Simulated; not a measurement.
Computed with DFT PBE, scalar-relativistic, plane waves, PAW. All cells share a 420 eV cutoff and Γ-centred k meshes spaced at most about 0.3 Å⁻¹ (2π included). No spin polarisation.

All energies are static (0 K, no zero-point motion).

Task: Which of these relaxed structures of NaSbF6 is the lowest in energy?
1.

```xyz
8
Lattice="0.0000 4.2521 4.2521 4.2521 0.0000 4.2521 4.2521 4.2521 0.0000" Properties=species:S:1:pos:R:3 pbc="T T T"
Na    4.2521    4.2521    4.2521
Sb    0.0000    0.0000    0.0000
F     4.2521    4.2521    6.5860
F     4.2521    6.5860    4.2521
F     4.2521    4.2521    1.9183
F     6.5860    4.2521    4.2521
F     1.9183    4.2521    4.2521
F     4.2521    1.9183    4.2521
```

2.

```xyz
16
Lattice="5.9088 0.0000 0.0000 -2.9544 5.1172 0.0000 0.0000 0.0000 10.2626" Properties=species:S:1:pos:R:3 pbc="T T T"
Na    0.0000    0.0000    5.1313
Na    0.0000    0.0000    0.0000
Sb    2.9544    1.7057    2.5656
Sb    0.0000    3.4115    7.6969
F     3.0154    3.1987    3.7948
F     4.2168    0.9065    3.7948
F     1.6310    1.0121    3.7948
F     1.2624    4.2108    6.4678
F    -1.3234    4.1051    6.4678
F     0.0610    1.9185    6.4678
F     3.0154    3.1987    1.3365
F     4.2168    0.9065    1.3365
F     1.6310    1.0121    1.3365
F     1.2624    4.2108    8.9261
F    -1.3234    4.1051    8.9261
F     0.0610    1.9185    8.9261
```

3.

```xyz
8
Lattice="5.7308 0.0000 0.0000 -2.8654 4.9630 0.0000 0.0000 0.0000 5.4824" Properties=species:S:1:pos:R:3 pbc="T T T"
Na    0.0000    0.0000    2.7412
Sb    0.0000    3.3087    0.0000
F     1.2943    4.0559    1.2285
F    -1.2943    4.0559    1.2285
F     0.0000    1.8142    1.2285
F     1.2943    4.0559    4.2539
F    -1.2943    4.0559    4.2539
F     0.0000    1.8142    4.2539
```

Result: 1. The next of these, cell 2, lies 130 meV/atom higher. Forms: cell 1 Fm-3m; cell 2 P-62c; cell 3 P-6m2. Counting F atoms around Na and Sb (those within 1.25 times the shortest such distance or 1.15 times the sum of covalent radii): cell 1 has Na 6, Sb 6; cell 2 has Na 6, Sb 6; cell 3 has Na 6, Sb 6. Origin: cell 1, reached from a cell as deposited in COD, among other starts; cell 2 and cell 3, invented.

Spin–orbit coupling, which can matter for Sb, is left out. Cells relaxed within their symmetry can be saddle points. Some structure types and database cells were kept out of the candidates from the start, so a known form may be missing.
